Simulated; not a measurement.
Space group Pm-3m (No. 221). a = 3.822 Å, b = 3.822 Å, c = 3.822 Å, α = 90.00°, β = 90.00°, γ = 90.00°
| atom | site | symmetry | x | y | z |
| --- | --- | --- | --- | --- | --- |
| V | 3c | 4/mm.m | 0.0000 | 0.5000 | 0.5000 |
| Pt | 1a | m-3m | 0.0000 | 0.0000 | 0.0000 |

Equation of state of this V3Pt structure (not necessarily the ground state), with shape and atoms relaxed at each volume where symmetry leaves them free. It has no gap at any of these volumes. These are results of DFT r2SCAN, scalar-relativistic, plane waves, PAW, not measurements.

Plane waves to 500 eV, a k mesh through Γ of 12×12×12 on the computed 4-atom cell and Gaussian smearing (0.10 eV); collinear spin.

| V (Å³/atom) | E − E(largest V) (meV/atom) | P (GPa) |
| --- | --- | --- |
| 12.282 | 88.59 | 34.15 |
| 12.700 | 13.79 | 23.18 |
| 13.119 | -34.35 | 13.70 |
| 13.538 | -59.22 | 5.90 |
| 13.956 | -67.33 | 0.00 |
| 14.375 | -59.65 | -5.47 |
| 14.794 | -40.23 | -9.20 |
| 15.352 | 0.00 | -14.11 |

Q: Fit a third-order Birch–Murnaghan equation to E(V).

A: V0 = 13.94 Å³/atom, B0 = 188 GPa, B0' = 5.9.

The state reached may not be the lowest one. Spin-orbit coupling is left out, which matters for the bands of heavy elements.

Wall times with 4 atoms in the input, where recorded: r2SCAN single point (7 runs), 1.9 to 5.7 min each; r2SCAN cell relaxation, 5.4 min. They ran on one thread of Arm Neoverse V1. Each time covers all that its run computed. The hosts were shared with other jobs. The program was a development build.
